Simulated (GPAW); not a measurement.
Cd:

```
CELL_PARAMETERS angstrom
3.17585 0.00000 0.00000
1.43887 2.80980 0.00000
1.60913 0.88986 2.44923
ATOMIC_POSITIONS crystal
Cd 0.00000 0.00000 0.00000
```

This isn't the form of Cd at room conditions, which is hcp.

The cell isn't the ideal one: cell sheared at random, sigma 0.03, atoms nudged by 0.01 Å.

| Quantity | Value |
| --- | --- |
| Program | GPAW 26.7.0 |
| Task | relaxation of cell and atoms |
| Functional | AM05 |
| Potentials or basis | PAW data sets generated in the run's folder for this functional |
| Cutoff | 600 eV |
| Basis | pw |
| k mesh | 10 × 10 × 11 |
| Occupations | fermi-dirac, width 0.05 eV |
| Spin | no spin polarisation |

At the start: pressure -2.1 GPa; volume 21.86 Å³/atom.

Problem. How do energy, volume and symmetry change on relaxing?

Solution. Over 14 steps the energy falls by 16.8 meV/atom and the volume is 21.07 Å³/atom (-3.6 %); space group P-1 (No. 2, to 0.05 Å).

The path:
```tsv
step	energy change (eV)	largest force (eV/Å)	pressure (GPa)	volume (Å³)
1	0.0000	0.0000	-2.14	21.86
2	-0.0037	0.0000	-1.58	21.58
3	-0.0089	0.0000	0.54	20.73
4	-0.0095	0.0000	0.37	20.79
5	-0.0119	0.0000	-0.44	21.15
6	-0.0124	0.0000	-0.16	21.02
7	-0.0127	0.0000	0.02	20.94
8	-0.0132	0.0000	0.23	20.87
9	-0.0143	0.0000	0.55	20.77
10	-0.0123	0.0000	1.63	20.69
11	-0.0155	0.0000	0.33	20.88
12	-0.0161	0.0000	0.26	20.94
13	-0.0164	0.0000	0.11	21.18
14	-0.0168	0.0000	0.07	21.07
```

Final structure:
```
CELL_PARAMETERS angstrom
3.04024 -0.09702 -0.10024
1.29518 2.80164 -0.10263
1.43927 0.80091 2.37236
ATOMIC_POSITIONS crystal
Cd 0.00000 0.00000 0.00000
```

Caveat: the real-space grid changes only in steps as the cell moves.

Cost: the AM05 cell relaxation behind this took 30 min (wall time) on one thread of Intel Xeon Platinum 8259CL (Skylake/Cascade Lake). The host was shared with other jobs.
